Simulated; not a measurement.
# HfPt: vacancy hop by nudged elastic band

Launch command:

```bash
dft run input.yaml --threads 4 --pin off --max-ram 8192MiB --backend cpu --events-out ev --progress --plain --runs-dir out
```

input.yaml:

```yaml
crystal:
  lattice:
    - [6.446898, 0.0, 0.0]
    - [0.0, 6.446898, 0.0]
    - [0.0, 0.0, 6.446898]
  atoms:
    - { symbol: Hf, position: [0.00103708, 0.00281446, -0.00285179] }
    - { symbol: Pt, position: [0.24881415, 0.24849462, 0.24943346] }
    - { symbol: Hf, position: [3.093e-05, -0.00033033, 0.49963797] }
    - { symbol: Pt, position: [0.25601347, 0.24840563, 0.75114395] }
    - { symbol: Pt, position: [0.24898608, 0.74649063, 0.24735416] }
    - { symbol: Hf, position: [-0.00608117, 0.49433098, 0.50592447] }
    - { symbol: Pt, position: [0.24771036, 0.7468306, 0.74667585] }
    - { symbol: Hf, position: [0.49767128, 0.00093296, 0.00177849] }
    - { symbol: Pt, position: [0.74875175, 0.24974597, 0.25034409] }
    - { symbol: Hf, position: [0.50054933, 0.00124204, 0.50308543] }
    - { symbol: Pt, position: [0.75115345, 0.25155017, 0.74860832] }
    - { symbol: Hf, position: [0.49970817, 0.50693489, 0.00076083] }
    - { symbol: Pt, position: [0.75026809, 0.75068628, 0.25444017] }
    - { symbol: Hf, position: [0.50753642, 0.50247151, 0.4972768] }
    - { symbol: Pt, position: [0.74605236, 0.74652434, 0.75257873] }
kpoints:
  mp_grid: { grid: [2, 2, 2] }
magnetization:
  spin_polarized: false
scf:
  occupations: { method: cold, width: 0.15 }
hamiltonian:
  pseudopotentials: { kind: paw }
  xc: pbe
basis:
  ecutwfc: 420
neb:
  images: 5
  relax_end_points: true
  climbing: true
  f_tol: 0.05
  max_iterations: 40
  order_check: false
  final_atoms:
    - { symbol: Hf, position: [0.00103708, 0.00281446, -0.00285179] }
    - { symbol: Pt, position: [0.24881415, 0.24849462, 0.24943346] }
    - { symbol: Hf, position: [3.093e-05, -0.00033033, 0.49963797] }
    - { symbol: Pt, position: [0.25601347, 0.24840563, 0.75114395] }
    - { symbol: Pt, position: [0.24898608, 0.74649063, 0.24735416] }
    - { symbol: Hf, position: [7.818e-05, 0.50197138, 1.00054672] }
    - { symbol: Pt, position: [0.24771036, 0.7468306, 0.74667585] }
    - { symbol: Hf, position: [0.49767128, 0.00093296, 0.00177849] }
    - { symbol: Pt, position: [0.74875175, 0.24974597, 0.25034409] }
    - { symbol: Hf, position: [0.50054933, 0.00124204, 0.50308543] }
    - { symbol: Pt, position: [0.75115345, 0.25155017, 0.74860832] }
    - { symbol: Hf, position: [0.49970817, 0.50693489, 0.00076083] }
    - { symbol: Pt, position: [0.75026809, 0.75068628, 0.25444017] }
    - { symbol: Hf, position: [0.50753642, 0.50247151, 0.4972768] }
    - { symbol: Pt, position: [0.74605236, 0.74652434, 0.75257873] }
```

Origin of the cell: a database entry, scaled a little.

The cell is 2×2×2 cells of HfPt with one Hf taken out; atom 6 (Hf) hops into the empty site, 3.19 Å away before the end points are relaxed. All atoms were shaken by about 0.02 Å first.

Output (shortened):

```
SCF iter   1: F=—  HF=-210247.626657 eV  Δρ=5.01e-3  dr2=7.32e-2  defer=14
SCF iter   2: F=—  HF=-210247.620309 eV  S|Δr|=    0.00e0  Δρ=1.88e-3  dr2=1.59e-2  defer=15
SCF iter   3: F=—  HF=-210247.618533 eV  S|Δr|=    0.00e0  Δρ=9.28e-4  dr2=5.34e-3  defer=15
[… 3 lines left out …]
SCF iter   7: F=—  HF=-210247.616858 eV  S|Δr|=    0.00e0  Δρ=1.71e-5  dr2=1.19e-6  defer=15
SCF iter   8: F=—  HF=-210247.616857 eV  S|Δr|=    0.00e0  Δρ=7.48e-6  dr2=2.73e-7  defer=15
SCF iter   9: F=-210247.616857 eV  HF=-210247.616857 eV  S|Δr|=    0.00e0  Δρ=2.81e-6  dr2=2.32e-8
NEB iter   1: max|band force component| = 6.185e0 eV/Å  barrier→ = 7.8444 eV  barrier← = 7.8444 eV  Δτ_max = 0.2000 Å  (68 SCF iters)
NEB iter   2: max|band force component| = 3.671e0 eV/Å  barrier→ = 3.6911 eV  barrier← = 3.6911 eV  Δτ_max = 0.1600 Å  (56 SCF iters)
NEB iter   3: max|band force component| = 8.796e-1 eV/Å  barrier→ = 1.6591 eV  barrier← = 1.6592 eV  Δτ_max = 0.0600 Å  (52 SCF iters)
NEB iter   4: max|band force component| = 3.495e-1 eV/Å  barrier→ = 1.4415 eV  barrier← = 1.4415 eV  CI = image 3  Δτ_max = 0.0287 Å  (46 SCF iters)
NEB iter   5: max|band force component| = 1.108e-1 eV/Å  barrier→ = 1.4264 eV  barrier← = 1.4265 eV  CI = image 3  Δτ_max = 0.0069 Å  (46 SCF iters)
NEB iter   6: max|band force component| = 3.234e-2 eV/Å  barrier→ = 1.4238 eV  barrier← = 1.4239 eV  CI = image 3  Δτ_max = 0.0000 Å  (33 SCF iters)
--- NEB band (7 images, 6 band iterations, 301 SCF iterations, 65 more in tests of the images' electronic states and relaxations of end points) ---
  forward barrier  = 1.423810 eV
  backward barrier = 1.423865 eV
  lagrangian_above_aufbau_ev (what the smearing adds, to first order; not taken off the barriers): saddle image -0.008902 eV, end points -0.010750 and -0.010777 eV
  climbing image's point = of an order that was not read
  energies are F+E_penalty+E_count in eV, relative to image 0
  image     s (Å)  Δ vs image 0  max|band force component| (eV/Å)
      0    0.0000      0.000000                                 —
      1    0.6498      0.093938                          6.153e-3
      2    1.2999      0.894934                          1.947e-2
  *   3    1.9497      1.423810                          3.234e-2
      4    2.5964      0.900800                          1.901e-2
      5    3.2432      0.098179                          5.013e-3
      6    3.8898     -0.000055                                 —
```

The converged band:

```json
{"image": "0", "path over all atoms (Å)": "0.00", "ΔF (eV)": "0.000", "Hf x": "0.00", "y": "3.22", "z (Å)": "3.22"}
{"image": "1", "path over all atoms (Å)": "0.65", "ΔF (eV)": "0.094", "Hf x": "0.00", "y": "3.22", "z (Å)": "3.60"}
{"image": "2", "path over all atoms (Å)": "1.30", "ΔF (eV)": "0.895", "Hf x": "0.00", "y": "3.22", "z (Å)": "4.18"}
{"image": "3", "path over all atoms (Å)": "1.95", "ΔF (eV)": "1.424", "Hf x": "0.00", "y": "3.22", "z (Å)": "4.84"}
{"image": "4", "path over all atoms (Å)": "2.60", "ΔF (eV)": "0.901", "Hf x": "0.00", "y": "3.22", "z (Å)": "5.49"}
{"image": "5", "path over all atoms (Å)": "3.24", "ΔF (eV)": "0.098", "Hf x": "0.00", "y": "3.23", "z (Å)": "6.07"}
{"image": "6", "path over all atoms (Å)": "3.89", "ΔF (eV)": "0.000", "Hf x": "0.00", "y": "3.23", "z (Å)": "6.45"}
```

Relaxed start, forces in eV/Å:

```xyz
15
Lattice="6.447 0.000 0.000 0.000 6.447 0.000 0.000 0.000 6.447" Properties=species:S:1:pos:R:3:forces:R:3 pbc="T T T" image=0
Hf   -0.001   -0.005    0.003    0.000    0.001    0.000
Pt    1.555    1.668    1.554    0.003   -0.004    0.004
Hf   -0.003    0.000    3.227    0.001   -0.001   -0.001
Pt    1.548    1.668    4.895    0.001    0.001    0.000
Pt    1.555    4.782    1.562    0.000   -0.001   -0.002
Hf    0.000    3.222    3.222    0.000    0.001    0.000
Pt    1.555    4.774    4.895    0.003    0.004   -0.003
Hf    3.223    0.000   -0.001    0.000   -0.001    0.001
Pt    4.894    1.666    1.556    0.000    0.001    0.000
Hf    3.224    0.000    3.227   -0.001   -0.001    0.000
Pt    4.895    1.675    4.902   -0.005   -0.005   -0.004
Hf    3.219    3.223    0.003    0.001    0.001    0.000
Pt    4.888    4.775    1.555   -0.003    0.003    0.004
Hf    3.223    3.219    3.227    0.000    0.000   -0.001
Pt    4.894    4.774    4.894    0.000    0.001    0.001
```

Highest image (3), forces in eV/Å:

```xyz
15
Lattice="6.447 0.000 0.000 0.000 6.447 0.000 0.000 0.000 6.447" Properties=species:S:1:pos:R:3:forces:R:3 pbc="T T T" image=3
Hf    0.001   -0.001    0.027    0.000    0.000   -0.018
Pt    1.418    1.806    1.613   -0.005    0.005    0.000
Hf    0.000    0.001    3.199    0.000   -0.001    0.021
Pt    1.819    1.405    4.837   -0.019    0.022    0.000
Pt    1.419    4.642    1.616   -0.006   -0.005   -0.001
Hf    0.001    3.224    4.836   -0.002   -0.002   -0.002
Pt    1.819    5.042    4.836   -0.020   -0.019    0.000
Hf    3.224    0.001    0.248   -0.001   -0.002    0.033
Pt    5.029    1.806    1.612    0.005    0.005    0.000
Hf    3.224    0.000    2.979    0.000   -0.001   -0.032
Pt    4.629    1.405    4.837    0.021    0.022   -0.001
Hf    3.223    3.224    0.027    0.001    0.001   -0.018
Pt    5.030    4.642    1.613    0.005   -0.005    0.000
Hf    3.225    3.223    3.199   -0.001    0.001    0.020
Pt    4.629    5.042    4.837    0.021   -0.019    0.000
```

Relaxed end, forces in eV/Å:

```xyz
15
Lattice="6.447 0.000 0.000 0.000 6.447 0.000 0.000 0.000 6.447" Properties=species:S:1:pos:R:3:forces:R:3 pbc="T T T" image=6
Hf    0.003    0.002    0.000   -0.001    0.000    0.000
Pt    1.554    1.669    1.671   -0.001    0.001    0.001
Hf    0.002    0.002    3.224    0.000   -0.001    0.000
Pt    1.557    1.675    4.779   -0.001    0.000   -0.001
Pt    1.557    4.776    1.669   -0.001    0.000    0.001
Hf    0.002    3.225    6.447    0.000    0.000    0.000
Pt    1.554    4.782    4.776   -0.001   -0.001   -0.001
Hf    3.225    0.002    0.001    0.000    0.000   -0.001
Pt    4.893    1.674    1.668    0.001    0.000    0.001
Hf    3.225    0.002    3.224    0.000    0.000    0.000
Pt    4.896    1.668    4.777    0.001    0.001   -0.001
Hf    3.225    3.226    0.000    0.000    0.000    0.000
Pt    4.896    4.783    1.671    0.001   -0.001    0.001
Hf    3.226    3.225    3.224    0.000    0.000    0.000
Pt    4.893    4.777    4.779    0.001    0.000   -0.001
```

Barrier of this path: 1.42 eV forwards, 1.42 eV backwards, after 6 band iterations.

Caveats: no moments, though an odd count or open d shells may carry them; no spin-orbit coupling, though heavy elements are present; the k mesh is coarse if the cell is a metal; a small cell with a neutral vacancy and no spin, whose shape can make like sites unlike; the cell is held at a rescaled volume, and strain moves barriers; the hop was drawn among near neighbours and need not be the easiest path; few images and a loose tolerance, and neither the top nor the ends were tested for their order.

The run took 4.7 min on 4 threads of Intel(R) Xeon(R) 6975P-C (Granite Rapids), with other jobs on the host, peak memory 2.5 GiB, from the program's own first density.
